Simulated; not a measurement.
Crystal: YbNi2.

```xyz
6
Lattice="0.0000 3.5495 3.5495 3.5495 0.0000 3.5495 3.5495 3.5495 0.0000" Properties=species:S:1:pos:R:3 pbc="T T T"
Yb    5.3243    5.3243    5.3243
Yb    3.5495    3.5495    3.5495
Ni    2.6621    0.8874    2.6621
Ni    2.6621    2.6621    0.8874
Ni    0.8874    2.6621    2.6621
Ni    0.8874    0.8874    0.8874
```

Base run:

```yaml
Program: an electronic-structure code
Functional: PBE
Potentials_or_basis: built-in PAW
Cutoff: "420 eV (not typed: the program's choice for these potentials)"
k_mesh: 11 × 11 × 11
Occupations: fermi-dirac, width 0.05 eV
Spin: collinear spin, ferromagnetic start
Starting_moments: "[1.0, 1.0, 1.0, 1.0, 1.0, 1.0] μB"
```

Its results: band gap on the k mesh none (metal or under the smearing width); pressure 2.0 GPa; net moment 0.00 μB per cell.

**Question.** The run is repeated on the same cell with these changes: functional from PBE to BLYP; k mesh from 11 × 11 × 11 to 7 × 7 × 7. What comes out?

**Answer.** Band gap on the k mesh none (metal or under the smearing width); pressure 7.7 GPa; net moment 0.00 μB per cell.

Several settings changed at once, so the effect can't be laid on one alone.

Caveats: spin-orbit coupling is left out, which moves the levels of the heavy elements; without U or exact exchange the f levels are misplaced, which can close gaps and shift moments and volumes; the starting moments weren't kept; the PAW data sets come from PBE, with cores solved anew for the run's functional, which leaves a small shift of forces and pressure (some runs).

Wall times with 6 atoms in the input: BLYP band structure, 38 s; PBE single point, 70 s. They ran on 2 threads of Intel Xeon at 2.8 GHz (Skylake/Cascade Lake). Launch command: `dft run input.yaml --threads 2 --pin off --max-ram 5120MiB --backend cpu --events-out ev --progress --plain --runs-dir out`. The times give a sense of scale, and aren't a controlled comparison. The hosts were shared, so the times are rough. The program was a development build.
